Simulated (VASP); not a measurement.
Sr3SnO:

```
Sn Sr O
1.0
     5.12000    0.00000    0.00000
     0.00000    5.12000    0.00000
     0.00000    0.00000    5.12000
Sn Sr O
1 3 1
Cartesian
  0.0000 0.0000 0.0000
  2.5600 2.5600 0.0000
  2.5600 0.0000 2.5600
  0.0000 2.5600 2.5600
  2.5600 2.5600 2.5600
```

* Program: VASP 6.6.1
* Task: relaxation of cell and atoms
* Functional: revPBE
* Potentials or basis: VASP PAW PBE potentials, release 64 (Sn_d, Sr_sv, O)
* Cutoff: 600 eV
* k mesh: 5 × 5 × 5
* Occupations: fermi-dirac, width 0.05 eV
* Spin: no spin polarisation

At the start: pressure 3.0 GPa; volume 26.84 Å³/atom.

Problem. How do energy, volume and symmetry change on relaxing?

Solution. Over 3 steps the energy falls by 15.7 meV/atom and the volume is 28.62 Å³/atom (+6.6 %); space group Pm-3m (No. 221, to 0.05 Å).

The path:
| step | energy change (eV) | largest force (eV/Å) | pressure (GPa) | volume (Å³) |
| --- | --- | --- | --- | --- |
| 1 | 0.0000 | 0.0000 | 2.98 | 134.22 |
| 2 | -0.0773 | 0.0000 | -0.29 | 144.16 |
| 3 | -0.0783 | 0.0000 | 0.00 | 143.10 |

Final structure:
```
CELL_PARAMETERS angstrom
5.23055 0.00000 0.00000
0.00000 5.23055 0.00000
0.00000 0.00000 5.23055
ATOMIC_POSITIONS crystal
Sn 0.00000 0.00000 0.00000
Sr 0.50000 0.50000 0.00000
Sr 0.50000 0.00000 0.50000
Sr 0.00000 0.50000 0.50000
O 0.50000 0.50000 0.50000
```

Caveat: the PAW data sets were made with another functional, which shifts forces and pressure a little.

The revPBE cell relaxation behind this (5 atoms in its input) took 78 s on one MPI rank of AMD EPYC 9R45 (Zen 5). Command: `mpirun -np 1 vasp_std > vasp.out`. The host was shared with other jobs, which can slow a run.
